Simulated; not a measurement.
## Which way does GeS + HgSe ⇌ GeSe + HgS run?

Plane-wave DFT with scalar-relativistic PAW potentials, cutoff 420 eV, Γ-centred meshes chosen by cell and gap, Gaussian smearing with energies taken to zero width. Every cell was relaxed (cell and atoms) in a run of its own, within the symmetry of its start. Functional: PBEsol.

Total energies hold large constants for each element; a whole number of eV per atom of each element is taken off below, which cancels in a balanced reaction.

```tsv
compound	lowest structure computed	structures tried	V (Å³/atom)	gap on mesh (eV)	E (eV per formula unit, common shift removed)
GeS	Pnma	2	19.57	0.92	-1.0055
HgSe	F-43m	3	28.85	0.00	-0.6303
GeSe	R3m	4	21.85	0.39	-1.1954
HgS	F-43m	4	25.36	0.00	-0.2772
```

Q: Work out the reaction energy at 0 K.

A: ΔE = E(GeSe) + E(HgS) − E(GeS) − E(HgSe) = 0.163 eV, or 16 kJ per mole of reaction (41 meV/atom). The left side is lower: Ge takes S and Hg takes Se. All four are computed as solids; where they are solids at ordinary conditions entropy changes little. A lower structure that wasn't tried would shift the value, and mixed crystals may lie lower than either side. This functional puts GeSe lowest in R3m, which isn't its usual phase at room temperature. This functional puts HgS lowest in F-43m, which isn't its usual phase at room temperature.

Spin-orbit coupling is left out, which matters for the bands of heavy elements.

Timing: 4 timed runs behind this (PBEsol cell relaxation; inputs of 2 to 8 atoms) took 17 to 40 s of wall time each, on 1 to 2 threads of various AMD EPYC and Arm Neoverse processors. Launch command of the longest: `dft run input.yaml --threads 1 --pin off --max-ram 2560MiB --backend cpu --events-out ev --progress --plain --runs-dir out`. The hosts were shared with other jobs. The program was a development build.
